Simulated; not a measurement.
Set up this calculation, as the native input.

```yaml
Task: relaxation of cell and atoms
Functional: BLYP
Dispersion: D4
Potentials_or_basis: built-in PAW
Cutoff: "420 eV (not typed: the program's choice for these potentials)"
k_mesh: 8 × 8 × 8
Occupations: fermi-dirac, width 0.05 eV
Spin: no spin polarisation
```

Crystal: TiPd.

```xyz
2
Lattice="3.1800 0.0000 0.0000 0.0000 3.1800 0.0000 0.0000 0.0000 3.1800" Properties=species:S:1:pos:R:3 pbc="T T T"
Pd    0.0000    0.0000    0.0000
Ti    1.5900    1.5900    1.5900
```

These files were run (other wordings do the same):

input.yaml

```yaml
crystal:
  lattice:
    - [3.18, 0.0, 0.0]
    - [0.0, 3.18, 0.0]
    - [0.0, 0.0, 3.18]
  atoms:
    - { symbol: Pd, position: [0.0, 0.0, 0.0] }
    - { symbol: Ti, position: [0.5, 0.5, 0.5] }
hamiltonian:
  xc: blyp
  pseudopotentials: { kind: paw }
  dispersion: d4
kpoints:
  mp_grid: { grid: [8, 8, 8] }
scf:
  occupations: { method: fermi_dirac, width: 0.05 }
output:
  forces: true
  stress: true
relax:
  f_tol: 0.01
  max_steps: 40
  cell: { stress_tol: 0.05 }
```

Potentials or basis: built-in PAW.

Run with:

```console
$ dft run input.yaml --threads 2 --pin off --max-ram 5632MiB --backend cpu --events-out ev --progress --plain --runs-dir out
```

It gave:

```json
{"Relaxed volume": "16.04 Å³/atom", "Relaxed cell": "a = 3.177 Å, b = 3.177 Å, c = 3.177 Å, α = 90.00°, β = 90.00°, γ = 90.00°", "Space group after relaxing (to 0.05 Å)": "Pm-3m (No. 221)", "Energy gained by relaxing": "0.0 meV/atom", "Ionic steps": "4", "Pressure after relaxing": "0.0 GPa"}
```

Caveat: the plane-wave basis is chosen anew once the cell has moved, so the energies of steps on either side of that aren't comparable; the PAW data sets come from PBE, with cores solved anew for the run's functional, which leaves a small shift of forces and pressure.

It took 1.1 s on 2 threads of AMD EPYC 9R45 96-Core Processor (Zen 5) (shared host), peak memory 0.39 GiB.
